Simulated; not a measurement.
## MgO: the effect of functional

The system is MgO.

```
Mg O
1.0
     2.97668    0.00000    0.00000
    -1.48834    2.57788    0.00000
     0.00000    0.00000    2.71494
Mg O
1 1
Direct
  0.00000 0.00000 0.00000
  0.33333 0.66667 0.50000
```

Measurements of this composition are mostly on another form, of space group No. 225.

The cell isn't the ideal one: volume scaled by 1.04.

Alike in all runs:

* Program: an electronic-structure code
* Task: single point
* Potentials or basis: all-electron LAPW, scalar-relativistic
* Basis error allowed: 0.001 eV/atom
* k mesh: 10 × 10 × 10
* Occupations: fermi-dirac, width 0.05 eV
* Spin: no spin polarisation

```csv
functional,cutoff,gap on the mesh (eV),pressure (GPa)
LDA,286 eV (chosen from the basis error),?,?
PBEsol,286 eV (chosen from the basis error),2.65,-8.5
r2SCAN,287 eV (chosen from the basis error),3.49,-10.1
```

Q: What does the run with functional LDA give?

A: gap on the mesh 2.67 eV; pressure -13.5 GPa.

A k mesh can miss the band edges.

Runs at the PBE level aren't shown here.

Wall times with 2 atoms in the input: LDA single point, 7.5 s; PBEsol single point, 7.8 s; r2SCAN single point, 10 s. They ran on one thread of Intel Xeon Platinum 8488C (Sapphire Rapids). The times give a sense of scale, and aren't a controlled comparison. The hosts were shared, and the program was a development build.
